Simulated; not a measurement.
**Si3N4 with oxygen replacing N, one structure, two calculations**

Cell: a supercell of Si3N4 (space group P6_3) built from a COD entry, with the ions relaxed around the defect (PBE).

```
Si O N
1.0
     7.59500    0.00000    0.00000
    -3.79750    6.57746    0.00000
     0.00000    0.00000    8.70690
Si O N
18 1 23
Direct
  0.75526 0.16704 0.10853
  0.76567 0.17387 0.44258
  0.76570 0.17390 0.77449
  0.59569 0.76698 0.27522
  0.59434 0.76746 0.60855
  0.59567 0.76698 0.94188
  0.82811 0.59696 0.10855
  0.82624 0.59339 0.44202
  0.82626 0.59340 0.77508
  0.23225 0.82738 0.27539
  0.23192 0.82587 0.60856
  0.23226 0.82738 0.94173
  0.40709 0.23282 0.10854
  0.40417 0.23122 0.44252
  0.40417 0.23123 0.77455
  0.17915 0.41041 0.28090
  0.17327 0.40754 0.60853
  0.17915 0.41041 0.93615
  0.03056 0.33077 0.10852
  0.02809 0.33168 0.44088
  0.02810 0.33170 0.77617
  0.70550 0.03079 0.27448
  0.70061 0.02982 0.60854
  0.70555 0.03080 0.94259
  0.66998 0.69884 0.10854
  0.66994 0.69923 0.44164
  0.66991 0.69919 0.77547
  0.97123 0.66822 0.27481
  0.97011 0.66898 0.60856
  0.97124 0.66824 0.94230
  0.30414 0.97168 0.10856
  0.30096 0.97010 0.44173
  0.30102 0.97010 0.77538
  0.32524 0.29722 0.27385
  0.32630 0.29855 0.60853
  0.32522 0.29719 0.94322
  0.33382 0.66727 0.94454
  0.33383 0.66728 0.27257
  0.33371 0.66694 0.60856
  0.66932 0.33546 0.10853
  0.66461 0.33286 0.44067
  0.66462 0.33287 0.77642
```

Sites (sets of like atoms) are named by element and the number of their first atom in this list.

First run. Method: Kohn–Sham DFT, PBE, plane waves and PAW, scalar-relativistic, 420 eV cutoff, Γ-centred 3×3×2 k-points, Fermi–Dirac smearing 0.01 eV, cell charge +1.

```json
{"site": "Si1", "atom": "1", "V_zz (10²¹ V/m²)": "7.84", "η": "0.01"}
{"site": "Si7", "atom": "7", "V_zz (10²¹ V/m²)": "-0.52", "η": "0.87"}
{"site": "Si10", "atom": "10", "V_zz (10²¹ V/m²)": "0.62", "η": "0.98"}
{"site": "Si11", "atom": "11", "V_zz (10²¹ V/m²)": "0.87", "η": "0.46"}
{"site": "Si12", "atom": "12", "V_zz (10²¹ V/m²)": "0.62", "η": "0.97"}
{"site": "Si17", "atom": "17", "V_zz (10²¹ V/m²)": "-1.13", "η": "0.70"}
{"site": "Si18", "atom": "18", "V_zz (10²¹ V/m²)": "6.42", "η": "0.24"}
{"site": "O", "atom": "19", "V_zz (10²¹ V/m²)": "-10.75", "η": "0.02"}
{"site": "N30", "atom": "30", "V_zz (10²¹ V/m²)": "-4.66", "η": "0.08"}
{"site": "N37", "atom": "37", "V_zz (10²¹ V/m²)": "-4.87", "η": "0.14"}
{"site": "N38", "atom": "38", "V_zz (10²¹ V/m²)": "-4.87", "η": "0.14"}
{"site": "N39", "atom": "39", "V_zz (10²¹ V/m²)": "-4.66", "η": "0.03"}
{"site": "N40", "atom": "40", "V_zz (10²¹ V/m²)": "-5.20", "η": "0.16"}
{"site": "N42", "atom": "42", "V_zz (10²¹ V/m²)": "-4.77", "η": "0.04"}
```

Second run. The same atoms and settings, except that the functional is r2SCAN and the cutoff is 500 eV.

(1) What does the second run give?

Answers

(1) 

| site | atom | V_zz | η | change of V_zz |
| --- | --- | --- | --- | --- |
| Si1 | 1 | 7.90 | 0.01 | +0.06 |
| Si7 | 7 | -0.53 | 0.74 | -0.01 |
| Si10 | 10 | -0.63 | 0.96 | – |
| Si11 | 11 | 0.87 | 0.44 | 0.00 |
| Si12 | 12 | -0.62 | 0.97 | – |
| Si17 | 17 | -1.11 | 0.72 | +0.02 |
| Si18 | 18 | 6.43 | 0.24 | +0.01 |
| O | 19 | -10.86 | 0.02 | -0.11 |
| N30 | 30 | -4.63 | 0.09 | +0.03 |
| N37 | 37 | -4.94 | 0.14 | -0.07 |
| N38 | 38 | -4.94 | 0.14 | -0.07 |
| N39 | 39 | -4.72 | 0.03 | -0.06 |
| N40 | 40 | -5.26 | 0.16 | -0.06 |
| N42 | 42 | -4.83 | 0.04 | -0.06 |

The largest change of V_zz along a kept axis is on O, from -10.75 to -10.86. In per cent, |V_zz| changes by -2 to +3 on Si, +1 on O, -1 to +2 on N (all sites that start above 0.5, bar those whose gradient vanishes or changes sign or whose main axis turns by over 40°). On Si12, Si10 the largest principal value lies along another axis in the second run, so the two V_zz can't be compared directly. The table leaves out 28 of the 42 sites, with |V_zz| up to 6.43; their tensors move by 0.06 at most along any direction. The statements above cover all sites.

The defect repeats with the cell of 42 atoms, so it feels its images: sites between two images don't show the values beside a lone defect, and zeros or small values of η there can come from the images' arrangement. N and Si carry a gradient in the pure host already, so the values there aren't the defect's effect alone. A uniform background compensates the cell's charge.
For the first run: The cell keeps the host's lattice, where the PBE pressure is 8 GPa (in a charged cell this depends on the convention for the mean potential).

Timing: of two timed runs behind this (inputs of 42 atoms), the shorter took 3.2 min of wall time and the longer 9.9 min, on one thread of Arm Neoverse V2. Launch command: `dft run input.yaml --threads 1 --pin off --max-ram 3072MiB --backend cpu --events-out ev --progress --plain --runs-dir out`. The machines were shared, and the program was a development build.
